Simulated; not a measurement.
Crystal: Ta2O5.

```
CELL_PARAMETERS angstrom
3.84141 0.00000 0.00000
0.00000 3.86272 0.00000
-1.81894 0.00000 6.52896
ATOMIC_POSITIONS crystal
Ta 0.35047 0.00000 0.20869
Ta 0.64953 0.00000 0.79131
O 0.50000 0.00000 0.50000
O 0.81024 0.00000 0.12938
O 0.18976 0.00000 0.87062
O 0.33788 0.50000 0.20167
O 0.66212 0.50000 0.79833
```

The cell comes from a database or a generator and needn't be the stable form of this composition.

Program: an electronic-structure code. Alike in all runs: task density of states; level PBE+U; potentials or basis built-in PAW; no spin polarisation; cell as given; k mesh 5 × 5 × 3; cutoff (eV) 420; smearing fermi-dirac 0.05 eV.

Problem. Order these runs on this cell by their pressure, lowest first.
A. U Ta d U = 5 eV
B. U Ta d U = 2 eV
C. U Ta d U = 8 eV

Solution. B (5.1 GPa), A (6.6 GPa), C (8.5 GPa).

Caveats: odd divisions of the mesh miss points on the zone boundary, where band edges often lie, so the gap on the mesh can be too wide; spin-orbit coupling is left out, which moves the levels of the heavy elements; the density of states is complete only up to the lowest level of the last band computed.

Time and hardware: 3 timed runs behind this (inputs of 7 atoms) needed 5.9 to 6 s of wall time each, on 4 threads of Arm Neoverse V1. Launch command: `dft run input.yaml --threads 4 --pin off --max-ram 11264MiB --backend cpu --events-out ev --progress --plain --runs-dir out`. The hosts were shared, so the times are rough. The program was a development build.
